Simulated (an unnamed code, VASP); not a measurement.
Two plane-wave programs on SnS

```
CELL_PARAMETERS angstrom
0.00000 2.90000 2.90000
2.90000 0.00000 2.90000
2.90000 2.90000 0.00000
ATOMIC_POSITIONS crystal
Sn 0.50000 0.50000 0.50000
S 0.00000 0.00000 0.00000
```

Measurements of this composition are mostly on another form, of space group No. 62.

Alike in both runs: task relaxation of cell and atoms; functional PBEsol; k mesh 8 × 8 × 8; occupations gaussian, width 0.02 eV; no spin polarisation.

```csv
,VASP,unnamed code
version,VASP 6.6.1,unnamed code
potentials or method,"VASP PAW PBE potentials, release 64 (Sn_d, S)","scalar-relativistic, plane waves, PAW"
plane-wave cutoff (eV),600,420
valence electrons in the cell,20,20
```

|  | VASP | unnamed code | unnamed code less VASP |
| --- | --- | --- | --- |
| gap on the k mesh at the Fermi level, each at its own relaxed structure (eV) | 0.70 | 0.70 | 0.000 |
| relaxed volume (Å³/atom) | 23.65 | 23.63 | -0.019 |
| relaxed cell length with the largest relative difference (Å) | 4.059 | 4.058 | -0.0011 |
| energy change over the relaxation (meV/atom) | -4 | -4 | -0.2 |

Caveats: the PAW data sets were made with another functional, which shifts forces and pressure a little (VASP); spin-orbit coupling is left out, which moves the levels of the heavy elements. A k mesh can miss the band edges.
